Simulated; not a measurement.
# RuSe2: the cell at several levels of theory

One table from this session's results is given with a row withheld; the runs are named, their logs left out.

Code: an electronic-structure code. PAW datasets, plane waves, zero pressure. Computed at 0 K without zero-point motion; spin polarisation is off.

### The structure to begin with

Space group Pa-3 (No. 205), cubic; a = 5.972 Å in the conventional setting, 17.75 Å³ an atom. Near Ru stand 6 Se at 2.49 Å; near Se stand 1 Se at 2.47 Å and 3 Ru at 2.49 Å.

Structure file:

```cif
data_structure
_symmetry_space_group_name_H-M 'P 1'
_symmetry_Int_Tables_number 1
_cell_length_a 5.9716
_cell_length_b 5.9716
_cell_length_c 5.9716
_cell_angle_alpha 90.000
_cell_angle_beta 90.000
_cell_angle_gamma 90.000
_cell_volume 212.95
loop_
_atom_site_label
_atom_site_type_symbol
_atom_site_fract_x
_atom_site_fract_y
_atom_site_fract_z
_atom_site_occupancy
Ru1 Ru 0.00000 0.50000 0.50000 1
Ru2 Ru 0.50000 0.50000 0.00000 1
Ru3 Ru 0.50000 0.00000 0.50000 1
Ru4 Ru 0.00000 0.00000 0.00000 1
Se1 Se 0.38058 0.11942 0.88058 1
Se2 Se 0.11942 0.88058 0.38058 1
Se3 Se 0.88058 0.38058 0.11942 1
Se4 Se 0.61942 0.61942 0.61942 1
Se5 Se 0.38058 0.38058 0.38058 1
Se6 Se 0.11942 0.61942 0.88058 1
Se7 Se 0.88058 0.11942 0.61942 1
Se8 Se 0.61942 0.88058 0.11942 1
```

The first run:

Input file input.yaml:

```yaml
crystal:
  lattice:
    - [5.97163235, 0.0, 0.0]
    - [0.0, 5.97163235, 0.0]
    - [0.0, 0.0, 5.97163235]
  atoms:
    - { symbol: Ru, position: [0.0, 0.5, 0.5] }
    - { symbol: Ru, position: [0.5, 0.5, 0.0] }
    - { symbol: Ru, position: [0.5, 0.0, 0.5] }
    - { symbol: Ru, position: [0.0, 0.0, 0.0] }
    - { symbol: Se, position: [0.38058187, 0.11941813, 0.88058187] }
    - { symbol: Se, position: [0.11941813, 0.88058187, 0.38058187] }
    - { symbol: Se, position: [0.88058187, 0.38058187, 0.11941813] }
    - { symbol: Se, position: [0.61941813, 0.61941813, 0.61941813] }
    - { symbol: Se, position: [0.38058187, 0.38058187, 0.38058187] }
    - { symbol: Se, position: [0.11941813, 0.61941813, 0.88058187] }
    - { symbol: Se, position: [0.88058187, 0.11941813, 0.61941813] }
    - { symbol: Se, position: [0.61941813, 0.88058187, 0.11941813] }
kpoints:
  mp_grid: { grid: [4, 4, 4] }
hamiltonian:
  xc: pbe
scf:
  occupations: { method: fermi_dirac, width: 0.02 }
relax:
  f_tol: 0.005
  cell: {}
output:
  write_density: true
  write_potential: true
  elf: true
  volumetric_format: npy
```

The run is started by

```
> dft run input.yaml --threads 4 --pin off --max-ram 7372MiB --backend cpu --events-out ev --progress --plain --runs-dir out
```

Steps of the session up to this table: Relaxing with PBE; Relaxation with r2SCAN; Relaxing with PBEsol; LDA: cell and atoms.

One of the session's tables, all rows but one given; the rest of the session is left out.

| level | a (Å) | volume (Å³/atom) |
| --- | --- | --- |
| PBE | 5.998 | 17.984 |
| r2SCAN | 5.971 | 17.738 |
| PBEsol | ? | ? |
| LDA | 5.881 | 16.948 |

**Question.** Estimate the row for PBEsol.

As computed: a (Å): 5.917; volume (Å³/atom): 17.265. In the column «a (Å)» it lies between LDA (5.881) and r2SCAN (5.971).

In words: From the start to the first minimum the volume moved by +1.3 %. The volume runs from LDA (least) to PBE (most), a spread of 6.1 %, or 2.0 % in length if all axes shared it alike.

Wall times with 12 atoms in the input: PBE relaxation, 32 s; PBEsol relaxation, 33 s; LDA relaxation, 38 s; r2SCAN relaxation, 62 s. They ran on 4 threads of Arm Neoverse N1. The times give a sense of scale, and aren't a controlled comparison. The hosts were shared with other jobs. The program was a development build.
